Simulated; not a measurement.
# WTeS: the cost of one run

Computed with an electronic-structure code (DFT PBE+U (U = 4 eV, J = 0.9 eV on W d), plane waves, PAW, no spin–orbit coupling unless a run says so, unless a step's input says otherwise).

**1. The starting structure**

The structure is trigonal, space group P3m1 (No. 156). The conventional cell has a = 3.360 Å, b = 3.360 Å, c = 23.969 Å, α = 90.00°, β = 90.00°, γ = 120.00°. S (site symmetry 3m) is surrounded by 3 W at 2.46 Å. Te (site symmetry 3m) has 3 W at 2.72 Å as nearest neighbours. W (site symmetry 3m) has 6 S at 2.46 Å as nearest neighbours. Around W (site symmetry 3m) lie 6 Te at 2.72 Å.

As a file:

```
S Te W
1.0
     3.35967    0.00000    0.00000
    -1.67984    2.90956    0.00000
     0.00000    0.00000   23.96888
S Te W
2 2 2
Direct
  0.66667 0.33333 0.08709
  0.66667 0.33333 0.21379
  0.33333 0.66667 0.53077
  0.33333 0.66667 0.37207
  0.33333 0.66667 0.15044
  0.66667 0.33333 0.45144
```

Magnetic order typed: opposed in the cell.

An earlier series on this cell reached its lowest free state from «natural orbitals of the symmetric run, filled by rank», perhaps among other starts.

**2. Random orbitals: single harmonics, second filling**

File input.yaml:

```yaml
crystal:
  lattice:
    - [3.35967334, 0.0, 0.0]
    - [-1.67983667, 2.90956246, 0.0]
    - [0.0, 0.0, 23.96887969]
  atoms:
    - { symbol: S, position: [0.6666666667, 0.3333333333, 0.087087] }
    - { symbol: S, position: [0.6666666667, 0.3333333333, 0.213792] }
    - { symbol: Te, position: [0.3333333333, 0.6666666667, 0.530771] }
    - { symbol: Te, position: [0.3333333333, 0.6666666667, 0.372075] }
    - { symbol: W, position: [0.3333333333, 0.6666666667, 0.150435], spin: 0.3 }
    - { symbol: W, position: [0.6666666667, 0.3333333333, 0.451445], spin: -0.3 }
basis:
  ecutwfc: 420
  ecutrho_ratio: 4
kpoints:
  mp_grid: { grid: [6, 6, 1] }
hamiltonian:
  xc: pbe
  hubbard:
    sites:
      - { site: 4, l: d, u: 4.0, j: 0.9, starting_ns: [{ spin: up, occupation_matrix: s4up }, { spin: down, occupation_matrix: s4down }] }
      - { site: 5, l: d, u: 4.0, j: 0.9, starting_ns: [{ spin: up, occupation_matrix: s5up }, { spin: down, occupation_matrix: s5down }] }
    occupation_matrices:
      s4up:
        matrix:
          - [0.02, 0.0, 0.0, 0.0, 0.0]
          - [0.0, 0.97, 0.0, 0.0, 0.0]
          - [0.0, 0.0, 0.02, 0.0, 0.0]
          - [0.0, 0.0, 0.0, 0.02, 0.0]
          - [0.0, 0.0, 0.0, 0.0, 0.02]
      s4down:
        matrix:
          - [0.97, 0.0, 0.0, 0.0, 0.0]
          - [0.0, 0.02, 0.0, 0.0, 0.0]
          - [0.0, 0.0, 0.02, 0.0, 0.0]
          - [0.0, 0.0, 0.0, 0.02, 0.0]
          - [0.0, 0.0, 0.0, 0.0, 0.02]
      s5up:
        matrix:
          - [0.02, 0.0, 0.0, 0.0, 0.0]
          - [0.0, 0.02, 0.0, 0.0, 0.0]
          - [0.0, 0.0, 0.02, 0.0, 0.0]
          - [0.0, 0.0, 0.0, 0.97, 0.0]
          - [0.0, 0.0, 0.0, 0.0, 0.02]
      s5down:
        matrix:
          - [0.02, 0.0, 0.0, 0.0, 0.0]
          - [0.0, 0.02, 0.0, 0.0, 0.0]
          - [0.0, 0.0, 0.02, 0.0, 0.0]
          - [0.0, 0.0, 0.0, 0.97, 0.0]
          - [0.0, 0.0, 0.0, 0.0, 0.02]
    ns_hold: { iters: 12 }
scf:
  occupations: { method: gaussian, width: 0.05 }
  lower_state_search: "off"
  max_iter: 150
output:
  forces: true
  stress: true
  eigenvalues: true
  populations: true
  hubbard: { sites: [{ site: 4, l: d }, { site: 5, l: d }] }
magnetization:
  spin_polarized: true
```

The typed matrices put 0.97 on the chosen orbitals and 0.02 on the others, and are held for 12 cycles.

Command:

```console
$ dft run input.yaml --threads 4 --pin off --max-ram 6144MiB --backend cpu --events-out ev --progress --plain --runs-dir out
```

Q: Estimate wall time and peak memory on 4 threads of Arm Neoverse V1, shared host.

About 24 s, with a peak of 0.75 GiB.
